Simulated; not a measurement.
# ZrO$_{2}$ (P4_2/nmc), random displacements

All numbers below come from DFT r2SCAN, scalar-relativistic, plane waves, PAW. Cutoff 500 eV, Γ-centred 6×6×6 k-points, Gaussian smearing of 0.05 eV. No spin polarisation. Energies are free energies at this smearing, counted from the undisturbed cell; pressure is positive in compression.

Reference structure (as given, not relaxed at this level; this form isn't the usual structure):

```
Zr O
1.0
     3.59610    0.00000    0.00000
     0.00000    3.59610    0.00000
     0.00000    0.00000    5.17700
Zr O
2 4
Direct
  0.00000 0.00000 0.00000
  0.50000 0.50000 0.50000
  0.00000 0.50000 0.20300
  0.00000 0.50000 0.70300
  0.50000 0.00000 0.29700
  0.50000 0.00000 0.79700
```

The atoms are displaced (Å, in the unstrained cell):

| atom | ux | uy | uz |
| --- | --- | --- | --- |
| Zr1 | -0.029 | -0.023 | 0.004 |
| Zr2 | 0.012 | -0.018 | -0.027 |
| O3 | 0.015 | 0.024 | 0.001 |
| O4 | 0.003 | 0.046 | -0.019 |
| O5 | 0.040 | -0.016 | 0.057 |
| O6 | -0.041 | -0.014 | -0.016 |

Strain (Voigt, engineering shear): (-0.0076, -0.0030, -0.0049, -0.0077, -0.0148, 0.0172).

Problem. What are the energy change, the stress and the forces?

Solution. ΔE = 21.6 meV/atom; stress (xx, yy, zz, yz, xz, xy; compression positive) (4.59, 8.40, 7.40, 0.29, 1.29, -3.01) GPa; gap on the mesh 4.51 eV.
```
atom Fx (eV/Å) Fy Fz
 Zr1       0.06   0.19  -0.59
 Zr2      -0.27   0.26   0.98
  O3       0.00  -0.66  -0.26
  O4      -0.10  -0.37   0.22
  O5      -0.07   0.21  -1.13
  O6       0.38   0.37   0.78
```

Cost: 1 run of about 0.24 core-minutes, on AMD EPYC 9R45 (Zen 5) (shared hosts).